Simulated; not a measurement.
Here is a calculation.

File input.yaml:

```yaml
crystal:
  lattice:
    - [1.5792827, -2.23429939, 0.0]
    - [1.5792827, 2.23429939, 0.0]
    - [0.0, 0.0, 4.48659404]
  atoms:
    - { symbol: W, position: [0.5, 0.5, 0.5] }
    - { symbol: Mo, position: [0.0, 0.0, 0.0] }
hamiltonian:
  xc: pbesol
  pseudopotentials: { kind: paw_fr }
magnetization:
  noncollinear: true
  spin_orbit: true
kpoints:
  mp_grid: { grid: [10, 10, 6] }
  band_path:
    path:
      - [[0.0, 0.0, 0.0], [0.3749041967, 0.3749041967, 0.0], [0.0, 0.5, 0.0], [0.0, 0.5, 0.5], [0.3749041967, 0.3749041967, 0.5], [0.0, 0.0, 0.5], [0.0, 0.0, 0.0], [-0.5, 0.5, 0.0], [-0.3749041967, 0.6250958033, 0.0], [-0.3749041967, 0.6250958033, 0.5], [-0.5, 0.5, 0.5], [-0.5, 0.5, 0.0]]
      - [[0.0, 0.0, 0.5], [-0.5, 0.5, 0.5]]
    npoints: 14
scf:
  occupations: { method: fermi_dirac, width: 0.05 }
  n_extra_bands: 6
output:
  forces: true
  stress: true
  eigenvalues: true
  fatbands: false
```

Potentials or basis: built-in PAW.

Command:

```console
$ dft run input.yaml --threads 2 --pin off --max-ram 5632MiB --backend cpu --events-out ev --progress --plain --runs-dir out
```

Task: What does it give for the pressure?

Result: -5.5 GPa.

Task: What does it give for the band gap on the k mesh?

Result: None (metal or under the smearing width).

Levels at the corners of the path, in eV from the Fermi level:
```
point  band 25  band 26  band 27  band 28  band 29  band 30  band 31  band 32
    Γ    -1.42    -1.42    -1.13    -1.13     1.00     1.00     1.56     1.56
    X    -0.89    -0.89     1.47     1.47     1.89     1.89     2.21     2.21
    S    -2.08    -2.08    -1.91    -1.91     1.18     1.18     1.91     1.91
    R     0.68     0.68     1.41     1.41     1.57     1.57     1.91     1.91
    A    -3.17    -3.17    -2.93    -2.93     2.23     2.23     2.40     2.40
    Z    -1.86    -1.86    -1.72    -1.72     0.94     0.94     1.03     1.03
    Γ    -1.42    -1.42    -1.13    -1.13     1.00     1.00     1.56     1.56
    Y     1.01     1.01     1.78     1.78     2.59     2.59     4.12     4.12
   X1    -0.89    -0.89     1.47     1.47     1.89     1.89     2.21     2.21
   A1    -3.17    -3.17    -2.93    -2.93     2.23     2.23     2.40     2.40
    T    -0.94    -0.94    -0.61    -0.61     0.13     0.13     0.34     0.34
    Y     1.01     1.01     1.78     1.78     2.59     2.59     4.12     4.12
    Z    -1.86    -1.86    -1.72    -1.72     0.94     0.94     1.03     1.03
    T    -0.94    -0.94    -0.61    -0.61     0.13     0.13     0.34     0.34
```

Caveat: the PAW data sets come from PBE, with cores solved anew for the run's functional, which leaves a small shift of forces and pressure.

Run time: the PBEsol band structure with spin-orbit coupling behind this (2 atoms in its input) needed 28 s of wall time on 2 threads of Arm Neoverse V1, with a peak memory of 0.56 GiB. The host was shared with other jobs. The program was a development build.
